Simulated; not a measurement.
**Two states of BaFeO₃**

```xyz
10
Lattice="3.9985 0.0000 0.0000 0.0000 7.9969 0.0000 0.0000 0.0000 3.9985" Properties=species:S:1:pos:R:3 pbc="T T T"
Fe    1.9992    1.9992    1.9992
Fe    1.9992    5.9977    1.9992
O     1.9992    1.9992    0.0000
O     1.9992    5.9977    0.0000
O     0.0000    1.9992    1.9992
O     0.0000    5.9977    1.9992
O     1.9992    0.0000    1.9992
O     1.9992    3.9985    1.9992
Ba    0.0000    0.0000    0.0000
Ba    0.0000    3.9985    0.0000
```

Single point with PBE, with U_eff = 2.38 eV on Fe d (all-electron-ortho-atomic projectors). Cutoff 420 eV, PAW datasets, 6×3×6 Γ-centred k mesh, fermi-dirac filling (width 0.011 eV).

State A: Fe1 up, Fe2 up (collinear spin). State B: Fe1 up, Fe2 down (collinear spin).

Which state is lower, and how do they differ?

State A is lower by 11.0 meV an atom at zero smearing.

```csv
state,free energy (meV/atom),largest moment in a small sphere (μB),net moment (μB/cell),gap on mesh (eV),pressure (GPa),largest force (eV/Å)
A,0.0,3.37,8.17,metal,-1.3,0.00
B,10.9,3.31,0.00,metal,-1.6,0.00
```

Origin: a database entry at a rescaled volume. Caveats: another magnetic order, which this cell may not hold, can open a gap.

Timing: of two timed runs behind this (inputs of 10 atoms), the shorter took 49 s of wall time and the longer 57 s, on 2 threads (processor not recorded). The program was a development build.
